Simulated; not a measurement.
Structure relaxation of V3PN

Computed with DFT PBE, scalar-relativistic, plane waves, PAW.

The start is a database structure of V3PN, space group Cmcm (No. 63).

Input of the last, converged step (default PAW datasets):

```yaml
crystal:
  lattice:
    - [1.55217547, -4.83119741, 0.0]
    - [1.55217547, 4.83119741, 0.0]
    - [0.0, 0.0, 7.3524632101]
  atoms:
    - { symbol: V, position: [0.93334018, 0.06665983, 0.75] }
    - { symbol: V, position: [0.06665983, 0.93334018, 0.25] }
    - { symbol: V, position: [0.63507379, 0.36492621, 0.94857734] }
    - { symbol: V, position: [0.36492621, 0.63507379, 0.05142266] }
    - { symbol: V, position: [0.63507379, 0.36492621, 0.55142266] }
    - { symbol: V, position: [0.36492621, 0.63507379, 0.44857734] }
    - { symbol: P, position: [0.25221545, 0.74778454, 0.75] }
    - { symbol: P, position: [0.74778454, 0.25221545, 0.25] }
    - { symbol: "N", position: [0.0, 0.0, 0.0] }
    - { symbol: "N", position: [0.0, 0.0, 0.5] }
basis:
  ecutwfc: 420
kpoints:
  mp_grid: { grid: [12, 12, 6] }
hamiltonian:
  xc: pbe
scf:
  occupations: { method: gaussian, width: 0.1 }
output:
  forces: true
  stress: true
  eigenvalues: true
relax:
  adjacent_minimum: "off"
  f_tol: 0.01
  max_steps: 80
  cell: { stress_tol: 0.05 }
```

Launched as:

```bash
dft run input.yaml --threads 1 --pin off --max-ram 2560MiB --backend cpu --events-out ev --progress --plain --runs-dir out
```

The run took 8.8 min on 1 thread of Arm Neoverse V1, on a shared host, peak memory 1 GiB.

End of the output:

```
SCF converged after 6 iterations
Free energy (F): -19763.451333 eV
Harris-Foulkes:  -19763.451333 eV  (|F-HF|=3.64e-12)
Internal energy: -19763.412934 eV  (E = F + TS)
E sigma→0 (E₀):  -19763.432134 eV
Entropy (-TS):   -0.038400 eV (-3.840 meV/atom)
Fermi energy:    17.178013 eV
--- Per-component energies (eV) ---
  E_band       = -744.698918
  E_kinetic    = 2442.060173
  E_local      = -6233.023965  (includes V_loc(G=0)·N_el)
  E_nonlocal   = -119.691017
  E_hartree    = 2843.857839
  E_xc         = -1035.620921
  E_vxc        = -1280.033982  (∫ρ·V_xc dr)
  E_paw        = -8070.778602  (= ΣΔE_a)
  E_vpaw       = -1241.727644  (= ΣTr[D̂ρ^β])
  E_aug_tail   = 0.001809  (compensation charges beyond the density's cutoff)
  E_ewald      = -9590.218251
  E_smearing   = -0.038400  (= −TS)
  E_closure    = 0.000000  (closes the sum)
  Σ components = -19763.451333   (vs F -19763.451333, Δ=0.00e0)
--- Forces (eV/Å), atoms counted from 1 ---
  atom   1  V      0.00000000     0.00174873     0.00000000
  atom   2  V      0.00000000    -0.00174873     0.00000000
  atom   3  V      0.00000000     0.00138909     0.00079279
  atom   4  V      0.00000000    -0.00138909    -0.00079279
  atom   5  V      0.00000000     0.00138909    -0.00079279
  atom   6  V      0.00000000    -0.00138909     0.00079279
  atom   7  P      0.00000000    -0.00283050     0.00000000
  atom   8  P      0.00000000     0.00283050     0.00000000
  atom   9  N      0.00000000     0.00000000     0.00000000
  atom  10  N      0.00000000     0.00000000     0.00000000
  max |Σ_I F_I| component: 1.73e-18 eV/Å
--- Stress (GPa, compression-positive) ---
       -0.012185       0.000000       0.000000
        0.000000       0.046333       0.000000
        0.000000       0.000000      -0.021446
  P = ⅓ Tr σ = 0.0042 GPa (0.042 kbar)
--- Relaxed structure (5 steps of the walk, 5 accepted, 1 SCFs on fresh bases) ---
  F+E_penalty+E_count = -19763.45133337 eV   max|allowed force component| = 2.831e-3 eV/Å   (the final SCF, on the basis selected at the relaxed cell)
  cell:  # Å, volume = 111.4479 Å³
    - [1.554633, -4.862669, 0.0]
    - [1.554633, 4.862669, 0.0]
    - [0.0, 0.0, 7.371217]
  atoms:
    - { symbol: V, position: [0.934780, 0.065220, 0.750000] }
    - { symbol: V, position: [0.065220, 0.934780, 0.25] }
    - { symbol: V, position: [0.633515, 0.366485, 0.948753] }
    - { symbol: V, position: [0.366485, 0.633515, 0.051247] }
    - { symbol: V, position: [0.633515, 0.366485, 0.551247] }
    - { symbol: V, position: [0.366485, 0.633515, 0.448753] }
    - { symbol: P, position: [0.252472, 0.747528, 0.750000] }
    - { symbol: P, position: [0.747528, 0.252472, 0.25] }
    - { symbol: N, position: [0.000000, 0.000000, 0.000000] }
    - { symbol: N, position: [0.000000, 0.000000, 0.5] }
```

Total energies depend on the potentials used, so only differences within one code and one set of settings carry meaning.

The result has space group Cmcm (No. 63). Around V on Wyckoff site c (2 atoms of the primitive cell) lie 2 N at 1.95 Å; V on Wyckoff site f (4 atoms of the primitive cell) is coordinated by 2 N at 2.06 Å (next P at 2.43 Å); P is coordinated by 8 V at 2.36–2.48 Å; around N lie 6 V at 1.95–2.06 Å.

Against the elements it lies at -0.96 eV/atom. Formation energies are uncorrected and refer to the elements' standard structures at the same level (N₂ as a molecule).

The k mesh leaves about 4 meV/atom of noise in metals.

Symmetry constrained the relaxation, so the result can be a saddle point.